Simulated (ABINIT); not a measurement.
A run of ABINIT 10.8.3 (patched build) is set up as follows.

Contents of run.abi:

```
# Datasets: ground state, then fixed potential
ndtset 2

# Pseudopotentials
pp_dirpath "./"
pseudos "Sb.GGA_PBE-JTH.xml, As.GGA_PBE-JTH.xml"

# Structure
acell 3*1.0 Angstrom
rprim
     2.0327141219     1.1735880455     3.7165943000
    -2.0327141219     1.1735880455     3.7165943000
     0.0000000000    -2.3471760909     3.7165943000
ntypat 2
znucl 51 33
natom 2
typat 1 2
xred
     0.7709015900     0.7709015900     0.7709015900
     0.2291004100     0.2291004100     0.2291004100

# Plane-wave basis
ecut 15.0
pawecutdg 30.0

# Exchange and correlation
ixc 14

# Bands and occupations
occopt 3
tsmear 0.05 eV

# SCF cycle
nstep 100

# Output
iomode 3
prtwf 0
prteig 0
prtebands 0
enunit 1
prtden1 1

# Dataset 1
kptopt1 1
ngkpt1 8 8 8
nshiftk1 1
shiftk1 0.0 0.0 0.0
nband1 19
tolvrs1 1.0e-9

# Dataset 2: bands along G-L-B1
iscf2 -2
getden2 1
nband2 23
nbdbuf2 2
tolwfr2 1.0e-12
kptopt2 -2
ndivsm2 8
prteig2 1
kptbounds2
     0.0000000000     0.0000000000     0.0000000000
     0.5000000000     0.0000000000     0.0000000000
     0.5000000000     0.2331403558    -0.2331403558
```

Potentials or basis: JTH PAW PBE v2.0.

Command:

```bash
$ abinit run.abi > log 2>&1
```

Predict the largest force.

0.201 eV/Å.

Predict the band gap on the k mesh.

none (metal or under the smearing width).

Forces on the atoms (eV/Å):
```
Sb   0.000  0.000 -0.201
As   0.000  0.000  0.201
```

Caveat: the PAW data sets were made with another functional, which shifts forces and pressure a little; spin-orbit coupling is left out, which moves the levels of the heavy elements.

Timing: the revPBE band structure behind this (2 atoms in its input) needed 60 s (wall time) on one thread of Arm Neoverse V1. The host was shared, so the time is rough.
